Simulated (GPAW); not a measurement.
# SnSe2 (P-3m1) in GPAW: settings compared

One crystal, SnSe2, is run at these levels: revPBE, AM05; tasks: wannier90.

Everything below comes from runs of GPAW 26.7.0. Logs are shortened: lines on timing, memory, paths and dates and some standing lists are left out, and cuts for length are marked. The log counts tension as positive stress, the text compression.

### Step 1. Starting point

The structure is trigonal, space group P-3m1 (No. 164). Conventional cell: a = 3.811 Å, b = 3.811 Å, c = 6.136 Å, α = 90.00°, β = 90.00°, γ = 120.00°. Around Sn (site symmetry -3m) lie 6 Se at 2.68 Å. Around Se (site symmetry 3m) lie 3 Sn at 2.68 Å.

### Step 2. Wannier90, revPBE

The input, run.py:

```python
import json
import numpy as np
import subprocess
from ase import Atoms
from ase.dft.bandgap import bandgap
from ase.io import write
from ase.units import GPa
from gpaw import GPAW, PW
from gpaw.wannier.wannier90 import Wannier90

atoms = Atoms(['Sn', 'Se', 'Se'],
              cell=[[3.811, 0.0, 0.0],
                    [-1.9055, 3.3004228138, 0.0],
                    [0.0, 0.0, 6.136]],
              scaled_positions=[[0.0, 0.0, 0.0],
                                [0.6666666667, 0.3333333333, 0.751],
                                [0.3333333333, 0.6666666667, 0.249]],
              pbc=True)

calc = GPAW(mode=PW(600),
            xc='revPBE',
            kpts={'size': (8, 8, 5), 'gamma': True},
            occupations={'name': 'fermi-dirac', 'width': 0.05},
            nbands=24,
            convergence={'density': 1e-05, 'energy': 1e-05},
            mixer={'backend': 'msr1', 'nmaxold': 20},
            maxiter=80,
            txt='gpaw.txt')
atoms.calc = calc
energy = atoms.get_potential_energy()
forces = atoms.get_forces()
stress = atoms.get_stress()
calc.write('gs.gpw')
write('result.traj', atoms)
print(f'Energy: {energy:.6f} eV')
print('Forces (eV/A):')
print(forces.round(4))
print('Stress (GPa):', (stress / GPa).round(3))
print('Fermi level:', round(calc.get_fermi_level(), 4), 'eV')
print(f'Gap: {bandgap(calc)[0]:.4f} eV, direct: {bandgap(calc, direct=True)[0]:.4f} eV')

nwann = sum(2 * l + 1 for setup in calc.setups for n, l in zip(setup.n_j, setup.l_j) if n > 0)
nbands = nwann + 8
full = calc.fixed_density(kpts={'size': (6, 6, 5), 'gamma': True}, symmetry='off', nbands=nbands + 6,
                          convergence={'bands': nbands, 'eigenstates': 1e-7}, txt='full.txt')
frozen = min(2.0, full.eigenvalues()[0, :, nwann].min() - full.get_fermi_level() - 0.01)  # at most nwann bands inside
w90 = Wannier90(full, seed='w90', bands=range(nbands), spin=0)
w90.write_input(num_iter=200, dis_num_iter=500, dis_froz_max=frozen, search_shells=40)
subprocess.run(['wannier90.x', '-pp', 'w90'], check=True)
w90.write_projections()
w90.write_eigenvalues()
w90.write_overlaps()
subprocess.run(['wannier90.x', 'w90'], check=True)

words = open('w90_hr.dat').read().split('\n', 1)[1].split()
nr = int(words[1])
degeneracy = np.array(words[2:2 + nr], float)
hr = np.array(words[2 + nr:], float).reshape((nr, nwann, nwann, 7))
R, H = hr[:, 0, 0, :3], (hr[..., 5] + 1j * hr[..., 6]) / degeneracy[:, None, None]
path = atoms.cell.bandpath('GMKGALHA,LM,KH', npoints=40, eps=1e-4)
interp = np.array([np.linalg.eigvalsh(np.einsum('r,rji->ij', np.exp(2j * np.pi * R @ k), H)) for k in path.kpts])
exact = calc.fixed_density(kpts=path, symmetry='off', nbands=nwann + 6, convergence={'bands': nwann, 'eigenstates': 1e-7},
                           txt='bands.txt').band_structure().energies[0, :, :nwann]
print(f'Frozen window up to {frozen:.3f} eV over the Fermi level')
window = exact < calc.get_fermi_level() + frozen
miss = abs(interp - exact)[window]
print(f'{nwann} functions; bands in the frozen window, Wannier less DFT: mean {miss.mean():.4f} eV, largest {miss.max():.4f} eV')
json.dump({'interp': interp.tolist(), 'exact': exact.tolist(), 'kpts': path.kpts.tolist(), 'miss': [miss.mean(), miss.max()],
           'onsite': H[abs(R).sum(1).argmin()].diagonal().real.tolist()}, open('wannier.json', 'w'))
```

Potentials or basis: the program's PAW data sets (release 1.2.1) made for this functional, pw.

Run with:

```sh
$ OMP_NUM_THREADS=1 python run.py
```

gpaw.txt:

```text
__  _  _
 | _ |_)|_||  |
 |__||  | ||/\| - 26.7.0

Input parameters:
  mode=PW(ecut=600.0),
  convergence={'density': 1e-05, 'energy': 1e-05},
  kpts=MonkhorstPack(size=(8, 8, 5), gamma=True),
  maxiter=80,
  mixer=MSR1(name='msr1', nmaxold=20, beta=0.05, reg=0.005, gb_scale=1.0, max_A=0.75, trust_scale=1.0, soft_lim=4.0, hard_lim=6.0, weight=20.0, sigma=0.015, g_ss=None),
  nbands=24,
  occupations=Occupations(name='fermi-dirac', width=0.05),
  xc=XC(name='revPBE')

Diagonalizing LCAO Hamiltonian
Converting LCAO to pw mode

             Se

         Se

       Sn

Atoms  # Å, Bohr magnetons
|   | symbol |         x |        y |        z |    initial magnetic moments |
|---|--------|-----------|----------|----------|-----------------------------|
| 0 |     Sn |  0.000000 | 0.000000 | 0.000000 | ( 0.0000,  0.0000,  0.0000) |
| 1 |     Se |  1.905500 | 1.100141 | 4.608136 | ( 0.0000,  0.0000,  0.0000) |
| 2 |     Se | -0.000000 | 2.200282 | 1.527864 | ( 0.0000,  0.0000,  0.0000) |

Unit cell  # Å
| periodic |         x |        y |        z |  lengths |     angles |
|----------|-----------|----------|----------|----------|------------|
|      yes |  3.811000 | 0.000000 | 0.000000 | 3.811000 |  90.000000 |
|      yes | -1.905500 | 3.300423 | 0.000000 | 3.811000 |  90.000000 |
|      yes |  0.000000 | 0.000000 | 6.136000 | 6.136000 | 120.000000 |

Number of symmetries: 12
Symmetry operations  # r_c * U_cc + t_c -> r_c
|    | kind |            matrix            |
|----|------|------------------------------|
|  0 |  σ   |  1, 1, 0,  0,-1, 0,  0, 0, 1 |
|  1 |  S6  |  1, 1, 0, -1, 0, 0,  0, 0,-1 |
|  2 |  E   |  1, 0, 0,  0, 1, 0,  0, 0, 1 |
|  3 |  C2  |  1, 0, 0, -1,-1, 0,  0, 0,-1 |
|  4 |  C2  |  0, 1, 0,  1, 0, 0,  0, 0,-1 |
|  5 |  C3  |  0, 1, 0, -1,-1, 0,  0, 0, 1 |
|  6 |  S6  |  0,-1, 0,  1, 1, 0,  0, 0,-1 |
|  7 |  σ   |  0,-1, 0, -1, 0, 0,  0, 0, 1 |
|  8 |  σ   | -1, 0, 0,  1, 1, 0,  0, 0, 1 |
|  9 |  i   | -1, 0, 0,  0,-1, 0,  0, 0,-1 |
| 10 |  C3  | -1,-1, 0,  1, 0, 0,  0, 0, 1 |
| 11 |  C2  | -1,-1, 0,  0, 1, 0,  0, 0,-1 |

BZ-sampling:
  Number of BZ points: 320
  Number of IBZ points: 40

  Monkhorst-Pack size: [8, 8, 5]
  Monkhorst-Pack shift: [0.0625, 0.0625, 0.0]

K-points  # in reciprocal-cell coordinates
|     |                                coordinates |     weight |
|-----|--------------------------------------------|------------|
|   0 | (  0.00000000,   0.00000000,   0.00000000) | 0.00312500 |
|   1 | (  0.00000000,   0.00000000,   0.20000000) | 0.00625000 |
|   2 | (  0.00000000,   0.00000000,   0.40000000) | 0.00625000 |
|   3 | (  0.12500000,   0.00000000,  -0.40000000) | 0.01875000 |
|   4 | (  0.12500000,   0.00000000,  -0.20000000) | 0.01875000 |
|   5 | (  0.12500000,   0.00000000,   0.00000000) | 0.01875000 |
|   6 | (  0.12500000,   0.00000000,   0.20000000) | 0.01875000 |
|   7 | (  0.12500000,   0.00000000,   0.40000000) | 0.01875000 |
|   8 | (  0.25000000,  -0.12500000,   0.00000000) | 0.01875000 |
|   9 | (  0.25000000,  -0.12500000,   0.20000000) | 0.03750000 |
| ... |                                            |            |
|  39 | (  0.50000000,   0.50000000,   0.40000000) | 0.01875000 |

Plane wave coefficients: 2605
Cutoff: 600.0 eV

Spin-components: 1 (collinear spins)
Bands:           24
Projectors:      16
Spin-degeneracy: 2
Datatype:        complex128

Parallelization:
  kpt:    1
  domain: 1
  band:   1

Density:
  Valence electrons: 26.0
  Components: 1
  Grid points: [24 24 35]
  Charge: 0.0  # |e|

Potential:
  Grid points: [24 24 35]

species:
  Sn:
    name:    Tin
    Z:       50.0
    valence: 14
    core:    36
    charge:  0.0  # [|e|]
    compensation charges:
      type: gauss
      rc: 0.38  # [Å]
      lmax: 2
    cutoffs:
      filter: 2.23  # [Å]
      core: 2.35  # [Å]
    projectors
    | kind |    occ | energy [eV] | rcut [Å] |
    |------|--------|-------------|----------|
    |   5s |  2.000 |     -10.469 |    1.201 |
    |   5p |  2.000 |      -3.642 |    1.270 |
    |   4d | 10.000 |     -25.826 |    1.185 |
    |    s |        |      16.742 |    1.201 |
    |    p |        |      23.569 |    1.270 |
    |    d |        |       1.385 |    1.185 |

    Using partial waves for Sn as LCAO basis

  Se:
    name:    Selenium
    Z:       34.0
    valence: 6
    core:    28
    charge:  0.0  # [|e|]
    compensation charges:
      type: gauss
      rc: 0.27  # [Å]
      lmax: 2
    cutoffs:
      filter: 1.77  # [Å]
      core: 2.67  # [Å]
    projectors
    | kind |    occ | energy [eV] | rcut [Å] |
    |------|--------|-------------|----------|
    |   4s |  2.000 |     -17.218 |    0.847 |
    |   4p |  4.000 |      -6.473 |    1.005 |
    |    s |        |       9.994 |    0.847 |
    |    p |        |      20.738 |    1.005 |
    |    d |        |       0.000 |    0.847 |

    Using partial waves for Se as LCAO basis

Reference energy: -300233.338785  # eV

eigensolver:
  PPCG
  Converge bands: occupied
  niter=2

density mixing:
  MSR1-Mixer
  Pratt-step length: 0.05
  Maximum mixing coefficient: 0.75
  Old densities: 20
  SVD Regularization: 0.005
  Good broyden scale: 1.0
  Trust region scale: 1.0
  Backstep threshold: 4.0
  History deletion threshold: 6.0
  Fourier metric: weight=20.0, sigma=0.015

occupation numbers:
  Fermi-Dirac:
    width: 0.0500  # eV

poisson solver:
  ecut: 4800.0  # eV

xc functional:
  name: revPBE with 2 nearest neighbor stencil

convergence criteria:
- Maximum integral of absolute [dens]ity change: 1e-05 electrons / valence electron
- Maximum [total energy] change in last 3 cyles: 1e-05 eV / valence electron
- Maximum integral of absolute [eigenst]ate change: 4e-08 eV^2 / valence electron
maximum number of iterations: 80

SCF iterations
|iter     | |      energy | eigst |  dens |
|---------|-|-------------|-------|-------|
|iter:   1| |  -11.263628 | +0.03 |       |
|iter:   2| |  -11.213088 | -2.19 | -1.21 |
|iter:   3| |  -11.047331 | -1.98 | -1.25 |
|iter:   4| |  -11.044116 | -2.73 | -1.75 |
|iter:   5| |  -11.044349 | -4.10 | -2.33 |
|iter:   6| |  -11.044458 | -4.44 | -2.60 |
|iter:   7| |  -11.044485c| -5.73 | -3.37 |
|iter:   8| |  -11.044488c| -6.68 | -3.93 |
|iter:   9| |  -11.044488c| -7.92c| -4.70 |
|iter:  10| |  -11.044488c| -8.32c| -5.38c|

Converged in 10 steps
Energy contributions relative to reference atoms: (reference = -300233.338785)

Energy contributions:
  Kinetic:          32.225192
  Coulomb:         -28.886449
  Zero:             -0.114806
  External:          0.000000
  Xc:              -14.268419
  Entropy:          -0.000011
  Spinorbit:         0.000000
  ----------------------------
  Free energy:     -11.044494
  Extrapolated:    -11.044488

dipole moment: (-6.334913, -10.972391, -20.399383)  # |e|*Ang

Fermi level: 5.661
Eigenvalues  # (at kpt = [0.000, 0.000, 0.000])
| band index |      eig [eV] | occ [0-2] |
|------------|---------------|-----------|
|          0 |       -16.089 |     2.000 |
|        ... |               |           |
|          5 |        -8.753 |     2.000 |
|          6 |        -6.979 |     2.000 |
|          7 |        -0.796 |     2.000 |
|          8 |         4.508 |     2.000 |
|          9 |         4.508 |     2.000 |
|         10 |         4.812 |     2.000 |
[... 8 lines left out ...]
|         19 |        14.164 |     0.000 |
|         20 |        14.990 |     0.000 |
|        ... |               |           |
|         23 |        16.027 |     0.000 |

Gap: 0.873 eV
Transition (v -> c):
  (s=0, k=5, n=12, [0.12, 0.00, 0.00]) -> (s=0, k=39, n=13, [0.50, 0.50, 0.40])
Direct/indirect transitions are different
Direct gap: 1.203 eV
Transition at: (s=0, k=0, n=12, [0.00, 0.00, 0.00])

Forces  # eV/Ang
|        x |        y |        z |
|----------|----------|----------|
| -0.00000 |  0.00000 |  0.00000 |  # Sn   0
| -0.00000 | -0.00000 | -0.79355 |  # Se   1
| -0.00000 |  0.00000 |  0.79355 |  # Se   2

Stress tensor  # eV/Ang^3
|         x |         y |         z |
|-----------|-----------|-----------|
| -0.038394 |  0.000000 |  0.000000 |
|  0.000000 | -0.038394 | -0.000000 |
|  0.000000 | -0.000000 | -0.048273 |

# Writing to gs.gpw (mode='')
```

It took 6.5 min on 1 thread of Intel Xeon Platinum 8375C at 2.90GHz (Ice Lake), shared host; peak memory 2 GiB.

Results:

| Property | Result |
| --- | --- |
| Free energy | -11.0445 eV |
| Pressure | 6.7 GPa |
| Largest force | 0.794 eV/Å |
| Band gap on the k mesh | 0.87 eV, indirect (least direct gap 1.20 eV) |
| Band gap along the path | 0.80 eV, indirect (least direct gap 1.20 eV) |
| Total Wannier spread | 18.94 Å² over 17 functions |

Forces in eV/Å, atoms in the order of the input:
```
Sn   0.000  0.000  0.000
Se   0.000  0.000 -0.794
Se   0.000  0.000  0.794
```

Levels at the corners of the path, in eV from the valence-band top:
```tsv
point	band 11	band 12	band 13	band 14	band 15	band 16
Γ	-0.43	-0.43	-0.04	1.16	2.98	4.64
M	-2.71	-1.20	-0.34	1.17	3.84	5.50
K	-3.37	-1.53	-1.53	1.47	6.66	6.66
Γ	-0.43	-0.43	-0.04	1.16	2.98	4.64
A	-0.82	-0.28	-0.28	2.47	2.96	4.37
L	-2.02	-0.85	-0.72	0.90	4.31	4.89
H	-3.73	-0.40	-0.40	2.56	4.79	4.79
A	-0.82	-0.28	-0.28	2.47	2.96	4.37
L	-2.02	-0.85	-0.72	0.90	4.31	4.89
M	-2.71	-1.20	-0.34	1.17	3.84	5.50
K	-3.37	-1.53	-1.53	1.47	6.66	6.66
H	-3.73	-0.40	-0.40	2.56	4.79	4.79
```

Wannier centres (Å) and spreads (Å²):
```
function       x       y       z  spread
       1  -0.483   0.468   0.242   1.678
       2  -0.174  -0.666   0.201   1.659
       3  -0.030   0.027  -0.710   1.675
       4   0.662   0.194   0.199   1.657
       5   0.081  -0.083  -0.002   0.396
       6  -0.002  -0.010  -0.062   0.263
       7  -0.003   0.003   0.192   0.555
       8   0.015  -0.001  -0.062   0.264
       9  -0.066   0.070  -0.002   0.378
      10   1.935   1.106   5.127   1.299
      11   1.919   0.528   4.410   1.299
      12   2.375   1.403   4.378   1.308
      13   1.393   1.363   4.433   1.302
      14  -0.029   2.195   1.009   1.292
      15  -0.013   2.773   1.726   1.302
      16  -0.470   1.897   1.758   1.310
      17   0.513   1.937   1.703   1.304
```

Caveat: spin-orbit coupling is left out, which moves the levels of the heavy elements; this functional lacks dispersion, which binds the layers, so the pressure and a relaxed spacing across them are unreliable.

(Part 1 of 2 ends here.)
